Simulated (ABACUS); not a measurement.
Ti2O:

```
Ti O
1.0
     2.91940    0.00000    0.00000
    -1.45970    2.52827    0.00000
     0.00000    0.00000    4.71300
Ti O
2 1
Cartesian
  0.0000 1.6855 3.3993
  1.4597 0.8428 1.3137
  0.0000 0.0000 0.0000
```

- Program: ABACUS 3.10.1
- Task: single point
- Functional: PBE
- Potentials or basis: PseudoDojo NC SR 0.4.1 PBE standard
- Cutoff: 1143 eV
- Density cutoff: 4572 eV
- Basis: plane waves
- k mesh: 10 × 10 × 6
- Occupations: fermi-dirac, width 0.05 eV
- Spin: no spin polarisation

On this cell: pressure 11.7 GPa; largest force 1.128 eV/Å; band gap on the k mesh none (metal or under the smearing width).

The same run follows on a disturbed copy (atoms moved at random, drawn with an rms of 0.05 Å):

```
CELL_PARAMETERS angstrom
2.91940 0.00000 0.00000
-1.45970 2.52827 0.00000
0.00000 0.00000 4.71300
ATOMIC_POSITIONS crystal
Ti 0.34209 0.66171 0.72915
Ti 0.67207 0.34325 0.28370
O 0.01266 0.01127 0.00122
```

Q: What changes?

A: The energy (extrapolated to zero smearing) moves by -1.5 meV/atom; pressure 11.8 GPa; largest force 1.136 eV/Å; band gap on the k mesh none (metal or under the smearing width).

Forces on the atoms (eV/Å):
```
Ti  -0.079  0.213  0.797
Ti   0.109 -0.006 -1.131
O   -0.029 -0.207  0.334
```

Stress tensor (GPa, compression positive):
```
10.25 -0.32  0.09
-0.32  9.81 -0.31
 0.09 -0.31 15.46
```

Caveats: there are fewer bands than atomic start orbitals, so a level may be missed at k points of high symmetry; semilocal functionals often make such compounds metallic where correlation or magnetic order opens a gap, which also shifts bond lengths; forces of over 1 eV/Å show positions far from the minimum, so gaps and moduli don't describe the material at rest (some runs).

Of two timed runs behind this (PBE single point; inputs of 3 atoms), the shorter took 19 s of wall time and the longer 1.7 min, on 4 MPI ranks of Intel Xeon Platinum 8559C (Emerald Rapids). Launch command: `OMP_NUM_THREADS=1 mpirun -np 4 abacus > log`. The hosts were shared, so the times are rough.
